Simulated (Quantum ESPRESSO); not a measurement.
Runs of Quantum ESPRESSO 7.5 on HfS2. Symmetry: P-3m1, No. 164, trigonal system. Conventional cell: a = 3.640 Å, b = 3.640 Å, c = 6.056 Å, α = 90.00°, β = 90.00°, γ = 120.00°. Around Hf (site symmetry -3m) lie 6 S at 2.54 Å. S (site symmetry 3m) is surrounded by 3 Hf at 2.54 Å. The cell is a database's computed one.

| task | level | potentials or basis | U | cell | k mesh | cutoff (eV) | mixing beta | start of the occupations | hubbard projectors | q mesh | gap on the mesh (eV) | pressure (GPa) | largest force (eV/Å) |
| --- | --- | --- | --- | --- | --- | --- | --- | --- | --- | --- | --- | --- | --- |
| phonons | PBE+D2 | PseudoDojo 0.4.1 SR PBE standard | - | relaxed | 6 × 6 × 4, shifted | 789 | 0.5 | - | - | - | - | 0.0 | - |
| Hubbard U by linear response | PBEsol+U | PseudoDojo 0.4.1 SR PBEsol standard | Hf d U = 0.0001 eV | as given | 6 × 6 × 4 | 789 | 0.3 | default | ortho-atomic | 1 × 1 × 1 | (b) | -1.6 | 0.05 |
| single point | PBE | SSSP 1.3 efficiency PBE | - | atoms moved at random, drawn with an rms of 0.05 Å | 8 × 8 × 5 | 816 | 0.5 | - | - | - | 1.16 | 0.3 | 0.95 |
| single point | PBE | SSSP 1.3 efficiency PBE | - | as given | 8 × 8 × 5 | 816 | 0.5 | - | - | - | 1.23 | (a) | 0.20 |

Alike in all rows: no spin polarisation; smearing fermi-dirac 0.05 eV.

**Question.** Fill in the values left out.

**Answer.** (a) 1.7; (b) 1.14.

Caveats: spin-orbit coupling is left out, which moves the levels of the heavy elements (some runs); this functional lacks dispersion, which binds the layers, so the pressure and a relaxed spacing across them are unreliable (some runs); an odd mesh through Γ misses points on the zone boundary, where band edges often lie (some runs); the computed U isn't converged in cell size (some runs).

A k mesh can miss the band edges, and the runs leave out spin-orbit coupling on Hf.

Cost: 4 timed runs behind this took 75 s to 18 min of wall time each, on one thread of Arm Neoverse V1. For example: PBE single point (2 runs, 3 atoms), 75 s to 4 min each; PBE+D2 phonon run, 18 min. Each time covers all that its run computed. The hosts were shared, so the times are rough.
